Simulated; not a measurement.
Method: DFT PBE, scalar-relativistic, plane waves, PAW. Settings: cutoff 420 eV, Γ-centred meshes spaced at most about 0.3 Å⁻¹, and about 0.25 Å⁻¹ or finer for metals (2π included), Gaussian smearing. No spin polarisation.

These are static total energies at zero pressure.

Problem. Order these relaxed structures of MgZnO₂ by energy, lowest first, with the energy over the lowest of them.
A.

```xyz
4
Lattice="3.2812 0.0000 0.0000 0.0000 3.2812 0.0000 0.0000 0.0000 4.5496" Properties=species:S:1:pos:R:3 pbc="T T T"
Mg    1.6406    1.6406    2.2748
Zn    0.0000    0.0000    0.0000
O     1.6406    0.0000    1.1554
O     0.0000    1.6406    3.3943
```

B.

```xyz
4
Lattice="3.2992 0.0000 0.0000 -1.6496 2.8572 0.0000 0.0000 0.0000 5.2013" Properties=species:S:1:pos:R:3 pbc="T T T"
Mg    0.0000    1.9048    2.5834
Zn    1.6496    0.9524    0.0186
O     0.0000    1.9048    4.5905
O     1.6496    0.9524    2.0242
```

C.

```xyz
4
Lattice="3.8936 0.0000 0.0000 0.0000 3.8936 0.0000 0.0000 0.0000 2.9200" Properties=species:S:1:pos:R:3 pbc="T T T"
Mg    1.9468    1.9468    1.4600
Zn    0.0000    0.0000    0.0000
O     1.9468    0.0000    0.0000
O     0.0000    1.9468    0.0000
```

Solution. B (0 meV/atom), A (13 meV/atom), C (514 meV/atom). Forms: B P3m1; A P-4m2; C P4/mmm. Counting O atoms around Mg and Zn (those within 1.25 times the shortest such distance or 1.15 times the sum of covalent radii): B has Mg 4, Zn 4; A has Mg 4, Zn 4; C has Mg 8, Zn 4. Origin: A and C, invented; B, reached from a Materials Project cell. Shaken at random and relaxed again, A came back. Shaken at random and relaxed again, B came back.

For metals, differences of a few meV/atom aren't resolved. Cells without such a test can be saddle points. Some candidate types were left out of the draw beforehand, so a known form may be missing.
